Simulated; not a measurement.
A plane-wave DFT run (scalar-relativistic PAW potentials unless the input names others): input and command.

```yaml
crystal:
  lattice:
    - [3.5455356322, 0.0, 0.0]
    - [-1.7727678161, 3.1331876811, 0.0]
    - [0.0, 0.0, 31.8256452916]
  atoms:
    - { symbol: S, position: [0.6682332662, 0.3364665325, 0.453756927] }
    - { symbol: Hf, position: [0.0, 0.0, 0.5] }
    - { symbol: S, position: [0.3317667338, 0.6635334675, 0.546243073] }
  periodic: [true, true, false]
basis:
  ecutwfc: 420
kpoints:
  mp_grid: { grid: [12, 12, 1] }
hamiltonian:
  xc: pbe
  dispersion: d3bj
scf:
  occupations: { method: gaussian, width: 0.02 }
  mixing: { algorithm: anderson, beta: 0.005, ndim: 1 }
  max_iter: 100
output:
  forces: true
  eigenvalues: true
  stress: true
```

```bash
dft run input.yaml --threads 1 --pin off --max-ram 2560MiB --backend cpu --events-out ev --progress --plain --runs-dir out
```

Abridged log:
```
Pseudopotentials: kind: paw
Pseudopotential: S, paw, valence charge 6, recommended cutoff 420 eV (normal)
Pseudopotential: Hf, paw, valence charge 26, recommended cutoff 420 eV (normal)
Functional definition: PBE
Crystal: 3 atoms, lattice volume = 353.546 Å³
Basis set: ecut = 420 eV, 6833 PW (Γ), exchange–correlation on 48×50×432 points (8 copies of the dense FFT grid, shifted against one another)
Bands: 23, of which v1, the nominal top of the filled ones, is band 19 counted from 1 (18 counted from 0)
Symmetry: 4 space group operations
Space group: C2/m (ITA 12), of the structure as read, at distance tolerance 7.1e-5 Å
k-points: 43 of 144
Initial density: superposition of atomic densities (neutral atoms: chi_scale 0, normalization atom), corrected by the library's trained network
Initial wavefunctions: pseudopotential atomic-orbital guess
Functional: x = pbe(κ = 0.804, μ = 0.21951497), c = pbe(β = 0.06672455)
SCF iter   1: F=—  HF=-17530.871306 eV  |F-HF|=—  |Δ(HF+E_count)|=         —  Δρ=6.90e-4  dr2=2.82e-3  ethr=1.77e-3  ⟨swp⟩=14.4  Hψ=7669  notcnv=0
SCF iter   2: F=—  HF=-17530.872491 eV  |F-HF|=—  |Δ(HF+E_count)|=   1.19e-3  Δρ=6.99e-4  dr2=2.44e-3  ethr=7.42e-6  ⟨swp⟩=4.0  Hψ=3530  notcnv=0
SCF iter   3: F=—  HF=-17530.872480 eV  |F-HF|=—  |Δ(HF+E_count)|=   1.12e-5  Δρ=6.96e-4  dr2=2.40e-3  ethr=6.41e-6  ⟨swp⟩=1.2  Hψ=996  notcnv=0
SCF iter   4: F=—  HF=-17530.872459 eV  |F-HF|=—  |Δ(HF+E_count)|=   2.14e-5  Δρ=6.92e-4  dr2=2.37e-3  ethr=6.33e-6  ⟨swp⟩=1.3  Hψ=1075  notcnv=0
SCF iter   5: F=—  HF=-17530.872434 eV  |F-HF|=—  |Δ(HF+E_count)|=   2.50e-5  Δρ=6.89e-4  dr2=2.33e-3  ethr=6.23e-6  ⟨swp⟩=1.3  Hψ=1094  notcnv=0
SCF iter   6: F=—  HF=-17530.872411 eV  |F-HF|=—  |Δ(HF+E_count)|=   2.22e-5  Δρ=6.85e-4  dr2=2.29e-3  ethr=6.13e-6  ⟨swp⟩=1.3  Hψ=1070  notcnv=0
SCF iter   7: F=—  HF=-17530.872390 eV  |F-HF|=—  |Δ(HF+E_count)|=   2.11e-5  Δρ=6.81e-4  dr2=2.26e-3  ethr=6.04e-6  ⟨swp⟩=1.3  Hψ=1028  notcnv=0
SCF iter   8: F=—  HF=-17530.872368 eV  |F-HF|=—  |Δ(HF+E_count)|=   2.21e-5  Δρ=6.77e-4  dr2=2.22e-3  ethr=5.94e-6  ⟨swp⟩=1.3  Hψ=1052  notcnv=0
   ...
SCF iter  30: F=—  HF=-17530.872019 eV  |F-HF|=—  |Δ(HF+E_count)|=   1.09e-5  Δρ=6.00e-4  dr2=1.58e-3  ethr=4.22e-6  ⟨swp⟩=1.1  Hψ=992  notcnv=0
SCF iter  31: F=—  HF=-17530.872082 eV  |F-HF|=—  |Δ(HF+E_count)|=   6.30e-5  Δρ=5.96e-4  dr2=1.54e-3  ethr=2.63e-6  ⟨swp⟩=3.0  Hψ=3952  notcnv=0
Mixer restart at iter 31: flushing history
iteration 31: the SCF's residuals had fallen too slowly under its mixing. It goes on by minimising its free energy, and can end on another state than longer mixing would; under `scf.algorithm: density_mixing` no SCF does so, but by `scf.convergence.dm_fallback`
SCF iter  32: F=—  HF=-17530.872856 eV  |F-HF|=—  |Δ(HF+E_count)|=   7.74e-4  Δρ=3.44e-4  dr2=9.88e-4  ethr=2.63e-6  ⟨swp⟩=6.5  Hψ=11908  notcnv=0
SCF iter  33: F=—  HF=-17530.872519 eV  |F-HF|=—  |Δ(HF+E_count)|=   3.36e-4  Δρ=9.18e-5  dr2=8.27e-5  ethr=2.60e-6  ⟨swp⟩=6.2  Hψ=6135  notcnv=0
SCF iter  34: F=—  HF=-17530.872500 eV  |F-HF|=—  |Δ(HF+E_count)|=   1.95e-5  Δρ=2.21e-5  dr2=1.63e-6  ethr=2.18e-7  ⟨swp⟩=3.2  Hψ=5315  notcnv=0
SCF iter  35: F=—  HF=-17530.872498 eV  |F-HF|=—  |Δ(HF+E_count)|=   1.67e-6  Δρ=3.69e-6  dr2=7.83e-8  ethr=2.63e-10  ⟨swp⟩=6.7  Hψ=6025  notcnv=0
SCF iter  36: F=-17530.872498 eV  HF=-17530.872498 eV  |F-HF|=5.93e-10  |Δ(HF+E_count)|=   2.38e-8  Δρ=4.33e-7  dr2=7.79e-10  ethr=2.06e-10  ⟨swp⟩=4.7  Hψ=4772  notcnv=0
SCF iter  37: F=-17530.872498 eV  HF=-17530.872498 eV  |F-HF|=5.64e-10  |Δ(HF+E_count)|=  7.28e-12  Δρ=4.33e-7  dr2=7.79e-10  ethr=2.05e-12  ⟨swp⟩=2.5  Hψ=4716  notcnv=0
SCF 1 converged in 37 iterations: F = -17530.872498 eV  dr2 = 7.79e-10
SCF converged after 37 iterations
Free energy (F): -17530.872498 eV
Harris-Foulkes:  -17530.872498 eV  (|F-HF|=5.64e-10)
Internal energy: -17530.872498 eV  (E = F + TS)
E sigma→0 (E₀):  -17530.872498 eV
Fermi energy:    -5.691920 eV
  E_disp       = -0.698275  (pairwise vdW)
--- Forces (eV/Å), atoms counted from 1 ---
  atom   1  S      0.00000000    -0.00045380     0.00008480
  atom   2  Hf     0.00000000     0.00000000     0.00000000
  atom   3  S      0.00000000     0.00045380    -0.00008480
--- 2D stress c σ (N/m, compression-positive) ---
        1.746742       0.000000       0.000000
        0.000000       0.298766       0.000000
        0.000000       0.000000       0.000000
  P = ½ c Tr σ = 1.0228 N/m
```

One setting here is unusual or wrong in general: mixing far too weak (scf.mixing: not typed → {"algorithm": "anderson", "beta": 0.005, "ndim": 1}). For this cell it did little harm to the result: the run converged in 37 SCF iterations with an energy at zero smearing within 0.01 meV/atom of the reference's, largest force 0.000 eV/Å, gap on the mesh 1.00 eV. A reference run on usual settings, whose relaxation ended at this geometry, converged, and the end of its own relaxation has largest force 0.000 eV/Å, gap on the mesh 1.00 eV.

Time: 4.7 min on 1 thread of Intel(R) Xeon(R) Processor @ 2.50GHz (Skylake/Cascade Lake) (shared host), peak memory 0.98 GiB.